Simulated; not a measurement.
**LDA, PBE, PBEsol and r²SCAN on Ir**

```yaml
crystal:
  lattice:
    - [0.00000, 1.91970, 1.91970]
    - [1.91970, 0.00000, 1.91970]
    - [1.91970, 1.91970, 0.00000]
  atoms:
    - { symbol: Ir, position: [0.00000, 0.00000, 0.00000] }
```

Conventional cell: a = 3.839 Å, b = 3.839 Å, c = 3.839 Å, α = 90.00°, β = 90.00°, γ = 90.00°. Ir (atom 1) is surrounded by 12 Ir at 2.71 Å.

The cell comes from COD entry 9008470, which wasn't checked; take it as a given geometry.

No spin–orbit coupling, which matters for the heavy atoms here.

One fixed cell is solved with several functionals by full-potential LAPW, scalar-relativistically. A positive pressure means that the functional wants a larger cell.

Numerical set-up: a Γ-centred 15×15×15 k mesh, Fermi–Dirac smearing of 0.05 eV, basis error target 0.5 meV/atom, no spin polarisation.

```csv
setting,P (GPa),"lowest level at Γ above −25 eV, from the valence-band top or, without a gap, the Fermi level (eV)"
PBE,8.85,-11.17
LDA,-8.61,-11.20
PBEsol,-2.83,-11.23
r²SCAN,1.49,-11.56
```

Timing: 4 timed runs behind this took 9.1 to 21 s of wall time each, on one thread of Intel Xeon Platinum 8559C (Emerald Rapids), where recorded. Some hosts were shared, and the program was a development build.
